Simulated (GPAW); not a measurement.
Runs of GPAW 26.7.0 on GaN. Symmetry: P6_3mc, No. 186, hexagonal system. The conventional cell has a = 3.180 Å, b = 3.180 Å, c = 5.166 Å, α = 90.00°, β = 90.00°, γ = 120.00°. Ga (site symmetry 3m) is surrounded by 4 N at 1.94 to 1.95 Å. N (site symmetry 3m) has 4 Ga at 1.94 to 1.95 Å as nearest neighbours. 

| task | level | potentials or basis | cell | k mesh | cutoff (eV) | smearing | maxiter | band path | band points | response ecut | frequency | mesh quality | gap on the mesh (eV) | pressure (GPa) | largest force (eV/Å) |
| --- | --- | --- | --- | --- | --- | --- | --- | --- | --- | --- | --- | --- | --- | --- | --- |
| band structure | LDA | the program's PAW data sets (release 1.2.1) made for this functional, pw | as given | 10 × 10 × 5 | 800 | fermi-dirac 0.05 eV | 150 | GMKGALHA,LM,KH | 80 | - | - | not flagged | 2.12 | 3.3 | 0.17 |
| single point | PBE | GPAW PAW data sets (gpaw-data 1.2.1), pw | as given | 10 × 10 × 5 | 800 | gaussian 0.011 eV | 150 | - | - | - | - | not flagged | 2.09 | 15.3 | 0.18 |
| band structure | PBE | GPAW PAW data sets (gpaw-data 1.2.1), pw | as given | 10 × 10 × 5 | 800 | fermi-dirac 0.05 eV | 150 | GMKGALHA,LM,KH | 60 | - | - | not flagged | 2.09 | 15.3 | 0.18 |
| single point | LDA | the program's PAW data sets (release 1.2.1) made for this functional, pw | as given | 8 × 8 × 4 | 650 | fermi-dirac 0.05 eV | 120 | - | - | - | - | not flagged | (b) | 0.1 | 0.17 |
| relaxation of cell and atoms | PBE | GPAW PAW data sets (gpaw-data 1.2.1), pw | relaxed | 10 × 10 × 5 | 800 | fermi-dirac 0.05 eV | 150 | - | - | - | - | not flagged | (a) | -0.1 | 0.01 |

Alike in all rows: no spin polarisation.

Question: Estimate the missing entries.

Answer: (a) 1.61; (b) 2.11.

Caveats: so large a pressure means that the cell lies far from this level's equilibrium, or that cutoff or potentials fall short (some runs); the cutoff is short for stress and forces, so pressures can be off by a GPa or more (some runs); the real-space grid changes only in steps as the cell moves (some runs).

A k mesh can miss the band edges, and the runs leave out spin-orbit coupling on Ga.

Wall time of the runs with 4 atoms in the input: LDA single point, 11 s; PBE single point, 38 s; PBE band structure, 63 s; LDA band structure, 69 s; PBE cell relaxation, 3.4 min. They ran on one thread of Arm Neoverse V2 or Intel Xeon at 2.6 GHz (Ice Lake). This isn't a like-for-like benchmark. The hosts were shared, so the times are rough.
